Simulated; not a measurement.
**Run, SiAs$_{2}$**

Input file of the program:

```yaml
crystal:
  lattice:
    - [5.993227, 0.0, 0.0]
    - [0.0, 5.993227, 0.0]
    - [0.0, 0.0, 5.993227]
  atoms:
    - { symbol: Si, position: [0.0, 0.0, 0.0] }
    - { symbol: Si, position: [0.5, 0.0, 0.5] }
    - { symbol: Si, position: [0.5, 0.5, 0.0] }
    - { symbol: Si, position: [0.0, 0.5, 0.5] }
    - { symbol: As, position: [0.3842, 0.3842, 0.3842] }
    - { symbol: As, position: [0.1158, 0.6158, 0.8842] }
    - { symbol: As, position: [0.8842, 0.1158, 0.6158] }
    - { symbol: As, position: [0.6158, 0.8842, 0.1158] }
    - { symbol: As, position: [0.6158, 0.6158, 0.6158] }
    - { symbol: As, position: [0.8842, 0.3842, 0.1158] }
    - { symbol: As, position: [0.1158, 0.8842, 0.3842] }
    - { symbol: As, position: [0.3842, 0.1158, 0.8842] }
  symmetry: { tolerance: 0.0003 }
kpoints:
  mp_grid: { grid: [6, 6, 6], shift: [0, 0, 0] }
  band_path:
    path:
      - [0.0, 0.0, 0.0]
      - [0.0, 0.5, 0.0]
      - [0.5, 0.5, 0.0]
      - [0.0, 0.0, 0.0]
      - [0.5, 0.5, 0.5]
      - [0.0, 0.5, 0.0]
    npoints: 10
magnetization:
  spin_polarized: false
scf:
  occupations: { method: cold, width: 0.2504 }
  lower_state_search: "off"
  max_iter: 200
hamiltonian:
  pseudopotentials: { kind: paw }
  xc: lda
basis:
  ecutwfc: 420
  fft_grid_basis: typed
output:
  forces: true
  stress: true
  eigenvalues: true
  bader: true
  populations: true
  elf: true
  write_potential: true
  volumetric_format: npy
  dos:
    e_range: [-12, 8]
    de: 0.05
    projected: { site_lists: { As: [As], Si: [Si] } }
checkpoint:
  read: saved_state
```

The run starts from an earlier solution of this cell. 

Parts of the output:

```
Pseudopotentials: kind: paw
Pseudopotential: Si, paw, valence charge 4, recommended cutoff 420 eV (normal), Si.paw
Pseudopotential: As, paw, valence charge 15, recommended cutoff 420 eV (normal), As.paw
Functional definition: SPW92
  exchange = slater_x
  correlation = pw_c
Crystal: 12 atoms, lattice volume = 215.269 Å³
Basis set: ecut = 420 eV, 4169 PW (Γ)
Bands: 82, of which v1, the nominal top of the filled ones, is band 68 counted from 1 (67 counted from 0)
Symmetry: 24 space group operations
Space group: Pa-3 (ITA 205), of the structure as read, at distance tolerance 1.8e-3 Å
k-points: 24 of 216
Initial density: read from a saved state, or passed on in memory by an earlier SCF of this step, an earlier step, the calling program or the single point that the run made first
Functional: x = slater, c = lda
SCF iter   1: F=—  Δρ=5.88e-4  dr2=5.86e-4
SCF iter   2: F=—  S|Δr|=    0.00e0  Δρ=3.64e-4  dr2=2.58e-4
SCF iter   3: F=—  S|Δr|=    0.00e0  Δρ=5.75e-5  dr2=9.12e-6
SCF iter   4: F=—  S|Δr|=    0.00e0  Δρ=3.88e-5  dr2=1.97e-6
SCF iter   5: F=-40624.1938 eV  S|Δr|=    0.00e0  Δρ=5.35e-6  dr2=5.93e-8
Free energy (F): -40624.1938 eV
Harris-Foulkes:  -40624.1938 eV  (|F-HF|=6.26e-9)
Internal energy: -40624.1866 eV  (E = F + TS)
E sigma→0 (E₀):  -40624.1914 eV
Entropy (-TS):   -0.0072 eV (-0.602 meV/atom)
Fermi energy:    11.2222 eV
--- Per-component energies (eV) ---
  E_band       = -1694.2084
  E_kinetic    = 1006.5808
  E_local      = -13703.4744  (includes V_loc(G=0)·N_el)
  E_nonlocal   = -5219.2456
  E_hartree    = 7627.3279
  E_xc         = -860.3000
  E_vxc        = -837.5134  (∫ρ·V_xc dr)
  E_paw        = -15972.6176  (= ΣΔE_a)
  E_vpaw       = 1804.7740  (= ΣTr[D̂ρ^β])
  E_aug_tail   = 0.0000  (compensation charges beyond the density's cutoff)
  E_ewald      = -13519.3971
  E_core_change = 16.9392  (= ΣΔE_core)
  E_smearing   = -0.0072  (= −TS)
--- Forces (eV/Å), atoms counted from 1 ---
  atom   1  Si     0.0000     0.0000     0.0000
  atom   2  Si     0.0000     0.0000     0.0000
  atom   3  Si     0.0000     0.0000     0.0000
  atom   4  Si     0.0000     0.0000     0.0000
  atom   5  As    -0.0045    -0.0045    -0.0045
  atom   6  As     0.0045     0.0045    -0.0045
  atom   7  As    -0.0045     0.0045     0.0045
  atom   8  As     0.0045    -0.0045     0.0045
  atom   9  As     0.0045     0.0045     0.0045
  atom  10  As    -0.0045    -0.0045     0.0045
  atom  11  As     0.0045    -0.0045    -0.0045
  atom  12  As    -0.0045     0.0045    -0.0045
--- Stress (GPa, compression-positive) ---
       -0.3002       0.0000       0.0000
        0.0000      -0.3002       0.0000
        0.0000       0.0000      -0.3002
  P = ⅓ Tr σ = -0.3002 GPa (-3.002 kbar)
--- Löwdin populations: 12 sites ---
  site symbol       q [e]
     0     Si      3.7597
     1     Si      3.7597
     2     Si      3.7597
     3     Si      3.7597
     4     As     15.0413
     5     As     15.0413
     6     As     15.0413
     7     As     15.0413
     8     As     15.0413
     9     As     15.0413
    10     As     15.0413
    11     As     15.0413
  spilling = 0.0046 (of n_electrons = 136.0000)
--- Bader charges: 12 sites ---
  site symbol  charge [e]  shift [e]
     0     Si      0.9068     0.0012
     1     Si      0.9068     0.0012
     2     Si      0.9068     0.0012
     3     Si      0.9068     0.0012
     4     As     -0.4534     0.0006
     5     As     -0.4534     0.0006
     6     As     -0.4534     0.0006
     7     As     -0.4534     0.0006
     8     As     -0.4533     0.0006
     9     As     -0.4534     0.0006
    10     As     -0.4534     0.0006
    11     As     -0.4534     0.0006
```

Total energies depend on the potentials used, so only differences within one code and one set of settings carry meaning.

Origin: a database entry at a rescaled volume. Caveats: wide smearing.

The run behind this (12 atoms in its input) needed 2 min on one thread (processor not recorded). The program was a development build.
